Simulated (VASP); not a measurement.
# ZrS (Fm-3m) in VASP: a series of runs

Aim: see how the results for ZrS move with the level of theory and the settings. Levels: revPBE, BLYP, AM05, PW91. Tasks: relaxation of cell and atoms.

Program: VASP 6.6.1. These are calculated values, not measurements. Logs are shortened: lines on timing, memory, paths and dates and some standing lists are left out, and cuts for length are marked.

### 1 The structure

It takes space group Fm-3m (No. 225, cubic). Conventional cell: a = 5.250 Å, b = 5.250 Å, c = 5.250 Å, α = 90.00°, β = 90.00°, γ = 90.00°. Zr (site symmetry m-3m) has 6 S at 2.62 Å as nearest neighbours. S (site symmetry m-3m) is surrounded by 6 Zr at 2.62 Å.

### 2 Relaxation of cell and atoms, revPBE

Contents of INCAR:

```
PREC = Accurate
ENCUT = 600
EDIFF = 1E-7
ISMEAR = -1
SIGMA = 0.05
LREAL = F
LASPH = T
NELM = 60
ALGO = Fast
ISIF = 3
LWAVE = F
LCHARG = F
GGA = RE
IBRION = 2
NSW = 40
EDIFFG = -0.01
```

Contents of KPOINTS:

```
regular mesh
0
Gamma
  9 9 9
```

Contents of POSCAR:

```
ZrS
1.0
    0.0000000000      2.6250000000      2.6250000000
    2.6250000000      0.0000000000      2.6250000000
    2.6250000000      2.6250000000      0.0000000000
Zr S
1 1
Direct
    0.0000000000      0.0000000000      0.0000000000
    0.5000000000      0.5000000000      0.5000000000
```

Potentials or basis: VASP PAW PBE potentials, release 64 (Zr_sv, S).

Run with:

```
$ cat potpaw_PBE.64/Zr_sv/POTCAR potpaw_PBE.64/S/POTCAR > POTCAR
$ mpirun -np 1 vasp_std > vasp.out
```

OUTCAR:

```text
PREC = Accurate
   ENCUT = 600
   EDIFF = 1E-7
   ISMEAR = -1
   LREAL = F
   LASPH = T
   NELM = 60
   ISIF = 3
   GGA = RE
   IBRION = 2
   NSW = 40
   EDIFFG = -0.01

 ion  position               nearest neighbor table
   1  0.000  0.000  0.000-   2 2.62   2 2.62   2 2.62   2 2.62   2 2.62   2 2.62
   2  0.500  0.500  0.500-   1 2.62   1 2.62   1 2.62   1 2.62   1 2.62   1 2.62

  LATTYP: Found a face centered cubic cell.
 ALAT       =     5.2500000000

  Lattice vectors:

 A1 = (   0.0000000000,   2.6250000000,   2.6250000000)
 A2 = (   2.6250000000,   0.0000000000,   2.6250000000)
 A3 = (   2.6250000000,   2.6250000000,   0.0000000000)

Analysis of symmetry for initial positions (statically):
=====================================================================
 Subroutine PRICEL returns:
 Original cell was already a primitive cell.

 Routine SETGRP: Setting up the symmetry group for a
 face centered cubic supercell.

 Subroutine GETGRP returns: Found 48 space group operations
 (whereof 48 operations were pure point group operations)
 out of a pool of 48 trial point group operations.

The static configuration has the point symmetry O_h .

Analysis of symmetry for dynamics (positions and initial velocities):
=====================================================================
 Subroutine PRICEL returns:
 Original cell was already a primitive cell.

 Routine SETGRP: Setting up the symmetry group for a
 face centered cubic supercell.

 Subroutine GETGRP returns: Found 48 space group operations
 (whereof 48 operations were pure point group operations)
 out of a pool of 48 trial point group operations.

The dynamic configuration has the point symmetry O_h .

 Subroutine INISYM returns: Found 48 space group operations
 (whereof 48 operations are pure point group operations),
 and found     1 'primitive' translations

----------------------------------------------------------------------------------------

                                     Primitive cell

  volume of cell :      36.1758

  direct lattice vectors                    reciprocal lattice vectors
     0.000000000  2.625000000  2.625000000    -0.190476190  0.190476190  0.190476190
     2.625000000  0.000000000  2.625000000     0.190476190 -0.190476190  0.190476190
     2.625000000  2.625000000  0.000000000     0.190476190  0.190476190 -0.190476190

  length of vectors
     3.712310601  3.712310601  3.712310601     0.329914440  0.329914440  0.329914440

  position of ions in fractional coordinates (direct lattice)
     0.000000000  0.000000000  0.000000000
     0.500000000  0.500000000  0.500000000

  ion indices of the primitive-cell ions
[... 102 lines left out ...]
   AEXX    =    0.0000 exact exchange contribution
   IVDW    =     0    specifies the selected vdW correction
   LEPSILON=     F    determine dielectric tensor
   LRPA    =     F    only Hartree local field effects (RPA)
 conjugate gradient relaxation of ions
 non-spin polarized calculation
 RMM-DIIS sequential band-by-band and
  energy-cutoff  :      600.00
  volume of cell :       36.18
 maximum number of plane-waves:      1243
 NGX is ok and might be reduce to    30
   NGX = 15   NGY = 15   NGZ = 15

--------------------------------------- Ionic step        1  -------------------------------------------

 number of electron      17.9999999 magnetization

 Free energy of the ion-electron system (eV)
  ---------------------------------------------------
  ext. energy  EPLUGINS =         0.00000000
  ---------------------------------------------------
  free energy    TOTEN  =       -14.68158363 eV

  energy without entropy =      -14.66965664  energy(sigma->0) =      -14.67562014

------------------------ aborting loop because EDIFF is reached ----------------------------------------

  FORCE on cell =-STRESS in cart. coord.  units (eV):
  Direction    XX          YY          ZZ          XY          YZ          ZX
  --------------------------------------------------------------------------------------
  -------------------------------------------------------------------------------------
  Total        0.0293047      0.0293047      0.0293047      0.0000000      0.0000000     -0.0000000
  in kB        1.2978659      1.2978659      1.2978659      0.0000000      0.0000000     -0.0000000
  external PRESSURE =       1.2978659 kB  Pullay stress =       0.0000000 kB
[... 59 lines left out ...]
--------------------------------------- Ionic step        3  -------------------------------------------

 number of electron      17.9999999 magnetization

 Free energy of the ion-electron system (eV)
  ---------------------------------------------------
  ext. energy  EPLUGINS =         0.00000000
  ---------------------------------------------------
  free energy    TOTEN  =       -14.68159716 eV

  energy without entropy =      -14.66964746  energy(sigma->0) =      -14.67562231

 E-fermi :  10.7376     XC(G=0): -11.2587

 val. band max:       10.6517327532   @ k =   0.4444   0.1111   0.0000
 cond. band min:      10.7661294554   @ k =  -0.4444   0.2222   0.1111
 fundamental gap:      0.1143967023
 Fermi energy:        10.7375839955

 k-point     1 :       0.0000    0.0000    0.0000
  band No.  band energies     occupation
      1     -39.2602      2.00000
      2     -17.2271      2.00000
      3     -17.2271      2.00000
      4     -17.2271      2.00000
      5      -5.0901      2.00000
      6       7.2071      2.00000
      7       7.2071      2.00000
      8       7.2071      2.00000
      9       9.4459      2.00000
     10       9.4459      2.00000
     11       9.4459      2.00000
     12      10.1119      1.99999
     13      10.1119      1.99999
[... 354 lines left out ...]
  band No.  band energies     occupation
      1     -39.2277      2.00000
      2     -17.4859      2.00000
      3     -17.3294      2.00000
      4     -17.3294      2.00000
      5      -4.2441      2.00000
      6       4.3973      2.00000
      7       6.2700      2.00000
      8       6.2700      2.00000
      9       7.4188      2.00000
     10      11.2463      0.00008
     11      13.1201      0.00000
     12      13.1201      0.00000
     13      13.8974      0.00000

 [... further k-points ...]

------------------------ aborting loop because EDIFF is reached ----------------------------------------

  FORCE on cell =-STRESS in cart. coord.  units (eV):
  Direction    XX          YY          ZZ          XY          YZ          ZX
  --------------------------------------------------------------------------------------
  -------------------------------------------------------------------------------------
  Total       -0.0002063     -0.0002063     -0.0002063     -0.0000000     -0.0000000     -0.0000000
  in kB       -0.0091260     -0.0091260     -0.0091260     -0.0000000     -0.0000000     -0.0000000
  external PRESSURE =      -0.0091260 kB  Pullay stress =       0.0000000 kB
[... 17 lines left out ...]
  FREE ENERGIE OF THE ION-ELECTRON SYSTEM (eV)
  ---------------------------------------------------
  free  energy   TOTEN  =       -14.6815971626 eV

  energy  without entropy=      -14.6696474585  energy(sigma->0) =      -14.67562231

 reached required accuracy - stopping structural energy minimisation
```

CONTCAR:

```text
ZrS
   1.00000000000000
     0.0000000000000000    2.6258825554347238    2.6258825554347238
     2.6258825554347238   -0.0000000000000000    2.6258825554347238
     2.6258825554347238    2.6258825554347238   -0.0000000000000000
  Zr              S
     1     1
Direct
     0.0000000000000000    0.0000000000000000    0.0000000000000000
     0.5000000000000000    0.5000000000000000    0.5000000000000000

  0.00000000E+00  0.00000000E+00  0.00000000E+00
  0.00000000E+00  0.00000000E+00  0.00000000E+00
```

Run time: 50 s. Hardware: 1 thread of Intel Xeon 6975P-C (Granite Rapids), shared host; peak memory 0.18 GiB.

What came out:

| Property | Result |
| --- | --- |
| Free energy | -14.6816 eV |
| Relaxed volume | 18.11 Å³/atom |
| Relaxed cell | a = 3.714 Å, b = 3.714 Å, c = 3.714 Å, α = 60.00°, β = 60.00°, γ = 60.00° |
| Space group after relaxing (to 0.05 Å) | Fm-3m (No. 225) |
| Energy gained by relaxing | 0.0 meV/atom |
| Ionic steps | 3 |
| Pressure after relaxing | 0.0 GPa |

Final structure:
```cif
data_structure
_symmetry_space_group_name_H-M 'P 1'
_symmetry_Int_Tables_number 1
_cell_length_a 3.7136
_cell_length_b 3.7136
_cell_length_c 3.7136
_cell_angle_alpha 60.000
_cell_angle_beta 60.000
_cell_angle_gamma 60.000
_cell_volume 36.21
loop_
_atom_site_label
_atom_site_type_symbol
_atom_site_fract_x
_atom_site_fract_y
_atom_site_fract_z
_atom_site_occupancy
Zr1 Zr 0.00000 0.00000 0.00000 1
S1 S 0.50000 0.50000 0.50000 1
```

Caveat: the bands computed are all filled at some k points, so no gap is given; the PAW data sets were made with another functional, which shifts forces and pressure a little.

### 3 Relaxation of cell and atoms, BLYP

Edit INCAR of step 2 so:

```diff
@@ -12,3 +12,7 @@
 LCHARG = F
-GGA = RE
+GGA = B5
+ALDAX = 1.0
+AGGAX = 1.0
+AGGAC = 1.0
+ALDAC = 0.0
 IBRION = 2
```

KPOINTS is that of step 2.

POSCAR is that of step 2.

Potentials or basis: VASP PAW PBE potentials, release 64 (Zr_sv, S).

Run with:

```
$ cat potpaw_PBE.64/Zr_sv/POTCAR potpaw_PBE.64/S/POTCAR > POTCAR
$ mpirun -np 1 vasp_std > vasp.out
```

OUTCAR:

```text
PREC = Accurate
   ENCUT = 600
   EDIFF = 1E-7
   ISMEAR = -1
   LREAL = F
   LASPH = T
   NELM = 60
   ISIF = 3
   GGA = B5
   IBRION = 2
   NSW = 40
   EDIFFG = -0.01

 ion  position               nearest neighbor table
   1  0.000  0.000  0.000-   2 2.62   2 2.62   2 2.62   2 2.62   2 2.62   2 2.62
   2  0.500  0.500  0.500-   1 2.62   1 2.62   1 2.62   1 2.62   1 2.62   1 2.62

  LATTYP: Found a face centered cubic cell.
 ALAT       =     5.2500000000

  Lattice vectors:

 A1 = (   0.0000000000,   2.6250000000,   2.6250000000)
 A2 = (   2.6250000000,   0.0000000000,   2.6250000000)
 A3 = (   2.6250000000,   2.6250000000,   0.0000000000)

Analysis of symmetry for initial positions (statically):
=====================================================================
 Subroutine PRICEL returns:
 Original cell was already a primitive cell.

 Routine SETGRP: Setting up the symmetry group for a
 face centered cubic supercell.

 Subroutine GETGRP returns: Found 48 space group operations
 (whereof 48 operations were pure point group operations)
 out of a pool of 48 trial point group operations.

The static configuration has the point symmetry O_h .

Analysis of symmetry for dynamics (positions and initial velocities):
=====================================================================
 Subroutine PRICEL returns:
 Original cell was already a primitive cell.

 Routine SETGRP: Setting up the symmetry group for a
 face centered cubic supercell.

 Subroutine GETGRP returns: Found 48 space group operations
 (whereof 48 operations were pure point group operations)
 out of a pool of 48 trial point group operations.

The dynamic configuration has the point symmetry O_h .

 Subroutine INISYM returns: Found 48 space group operations
 (whereof 48 operations are pure point group operations),
 and found     1 'primitive' translations

----------------------------------------------------------------------------------------

                                     Primitive cell

[... 136 lines left out ...]
  ext. energy  EPLUGINS =         0.00000000
  ---------------------------------------------------
  free energy    TOTEN  =       -13.60380791 eV

  energy without entropy =      -13.59108134  energy(sigma->0) =      -13.59744462

------------------------ aborting loop because EDIFF is reached ----------------------------------------

  FORCE on cell =-STRESS in cart. coord.  units (eV):
  Direction    XX          YY          ZZ          XY          YZ          ZX
  --------------------------------------------------------------------------------------
  -------------------------------------------------------------------------------------
  Total        1.2727782      1.2727782      1.2727782     -0.0000000     -0.0000000     -0.0000000
  in kB       56.3696559     56.3696559     56.3696559     -0.0000000     -0.0000000     -0.0000000
  external PRESSURE =      56.3696559 kB  Pullay stress =       0.0000000 kB
[... 59 lines left out ...]
--------------------------------------- Ionic step        3  -------------------------------------------

 number of electron      18.0000000 magnetization

 Free energy of the ion-electron system (eV)
  ---------------------------------------------------
  ext. energy  EPLUGINS =         0.00000000
  ---------------------------------------------------
  free energy    TOTEN  =       -13.63156105 eV

  energy without entropy =      -13.61788408  energy(sigma->0) =      -13.62472257

 E-fermi :  10.6507     XC(G=0): -10.4497

 val. band max:       10.5943616684   @ k =   0.4444   0.1111   0.0000
 cond. band min:      10.6847079264   @ k =  -0.4444   0.2222   0.1111
 fundamental gap:      0.0903462581
 Fermi energy:        10.6506561882

 k-point     1 :       0.0000    0.0000    0.0000
  band No.  band energies     occupation
      1     -39.3820      2.00000
      2     -17.4364      2.00000
      3     -17.4364      2.00000
      4     -17.4364      2.00000
      5      -4.9700      2.00000
      6       7.0864      2.00000
      7       7.0864      2.00000
      8       7.0864      2.00000
      9       9.4419      2.00000
     10       9.4419      2.00000
     11       9.4419      2.00000
     12      10.0586      1.99999
     13      10.0586      1.99999
[... 354 lines left out ...]
  band No.  band energies     occupation
      1     -39.3561      2.00000
      2     -17.6496      2.00000
      3     -17.5213      2.00000
      4     -17.5213      2.00000
      5      -4.2087      2.00000
      6       4.4872      2.00000
      7       6.2115      2.00000
      8       6.2115      2.00000
      9       7.6230      2.00000
     10      11.0939      0.00028
     11      12.7436      0.00000
     12      12.7460      0.00000
     13      13.6421      0.00000

 [... further k-points ...]

------------------------ aborting loop because EDIFF is reached ----------------------------------------

  FORCE on cell =-STRESS in cart. coord.  units (eV):
  Direction    XX          YY          ZZ          XY          YZ          ZX
  --------------------------------------------------------------------------------------
  -------------------------------------------------------------------------------------
  Total       -0.0109293     -0.0109293     -0.0109293      0.0000000      0.0000000      0.0000000
  in kB       -0.4628427     -0.4628427     -0.4628427      0.0000000      0.0000000      0.0000000
  external PRESSURE =      -0.4628427 kB  Pullay stress =       0.0000000 kB
[... 17 lines left out ...]
  FREE ENERGIE OF THE ION-ELECTRON SYSTEM (eV)
  ---------------------------------------------------
  free  energy   TOTEN  =       -13.6315610530 eV

  energy  without entropy=      -13.6178840785  energy(sigma->0) =      -13.62472257

 reached required accuracy - stopping structural energy minimisation
```

CONTCAR:

```text
ZrS
   1.00000000000000
    -0.0000000000000000    2.6644826159324086    2.6644826159324086
     2.6644826159324086    0.0000000000000000    2.6644826159324086
     2.6644826159324086    2.6644826159324086   -0.0000000000000000
  Zr              S
     1     1
Direct
     0.0000000000000000    0.0000000000000000    0.0000000000000000
     0.5000000000000000    0.5000000000000000    0.5000000000000000

  0.00000000E+00  0.00000000E+00  0.00000000E+00
  0.00000000E+00  0.00000000E+00  0.00000000E+00
```

Wall time 2.2 min (1 thread of Intel Xeon 6975P-C (Granite Rapids), shared host); peak memory 0.18 GiB.

Results:

| Item | Value |
| --- | --- |
| Free energy | -13.6316 eV |
| Relaxed volume | 18.92 Å³/atom |
| Relaxed cell | a = 3.768 Å, b = 3.768 Å, c = 3.768 Å, α = 60.00°, β = 60.00°, γ = 60.00° |
| Space group after relaxing (to 0.05 Å) | Fm-3m (No. 225) |
| Energy gained by relaxing | 13.9 meV/atom |
| Ionic steps | 3 |
| Pressure after relaxing | 0.0 GPa |

Step by step:
```tsv
step	energy change (eV)	largest force (eV/Å)	pressure (GPa)	volume (Å³)
1	0.0000	0.0000	5.64	36.18
2	0.0001	0.0000	-4.78	39.61
3	-0.0278	0.0000	-0.05	37.83
```

Final structure:
```xyz
2
Lattice="0.0000 2.6645 2.6645 2.6645 0.0000 2.6645 2.6645 2.6645 0.0000" Properties=species:S:1:pos:R:3 pbc="T T T"
Zr    0.0000    0.0000    0.0000
S     2.6645    2.6645    2.6645
```

Caveat: the bands computed are all filled at some k points, so no gap is given; the PAW data sets were made with another functional, which shifts forces and pressure a little.

### 4 Relaxation of cell and atoms, AM05

Edit INCAR of step 3 so:

```diff
@@ -12,7 +12,3 @@
 LCHARG = F
-GGA = B5
-ALDAX = 1.0
-AGGAX = 1.0
-AGGAC = 1.0
-ALDAC = 0.0
+GGA = AM
 IBRION = 2
```

KPOINTS is that of step 3.

POSCAR is that of step 3.

Run with:

```
$ cat potpaw_PBE.64/Zr_sv/POTCAR potpaw_PBE.64/S/POTCAR > POTCAR
$ mpirun -np 1 vasp_std > vasp.out
```

Run time: 97 s. Hardware: 1 thread of Intel Xeon 6975P-C (Granite Rapids), shared host; peak memory 0.18 GiB.

It converged, with:

| Item | Value |
| --- | --- |
| Free energy | -15.9656 eV |
| Relaxed volume | 17.19 Å³/atom |
| Relaxed cell | a = 3.650 Å, b = 3.650 Å, c = 3.650 Å, α = 60.00°, β = 60.00°, γ = 60.00° |
| Space group after relaxing (to 0.05 Å) | Fm-3m (No. 225) |
| Energy gained by relaxing | 19.5 meV/atom |
| Ionic steps | 4 |
| Pressure after relaxing | 0.0 GPa |

Step by step:
```
step  energy change (eV)  largest force (eV/Å)  pressure (GPa)  volume (Å³)
   1              0.0000                0.0000           -6.67        36.18
   2              0.0211                0.0000           10.13        32.37
   3             -0.0391                0.0000           -0.09        34.41
   4             -0.0391                0.0000            0.05        34.37
```

Final structure:
```
CELL_PARAMETERS angstrom
0.00000 2.58063 2.58063
2.58063 0.00000 2.58063
2.58063 2.58063 0.00000
ATOMIC_POSITIONS crystal
Zr 0.00000 0.00000 0.00000
S 0.50000 0.50000 0.50000
```

Levels at points of the mesh, in eV from the Fermi level:
```
           k point  band 7  band 8  band 9  band 10  band 11  band 12
(0.00, 0.00, 0.00)   -3.45   -3.45   -1.41    -1.41    -1.41    -0.68
```

Caveat: the bands computed are all filled at some k points, so no gap is given; the PAW data sets were made with another functional, which shifts forces and pressure a little.

(Continued in part 2 of 2.)
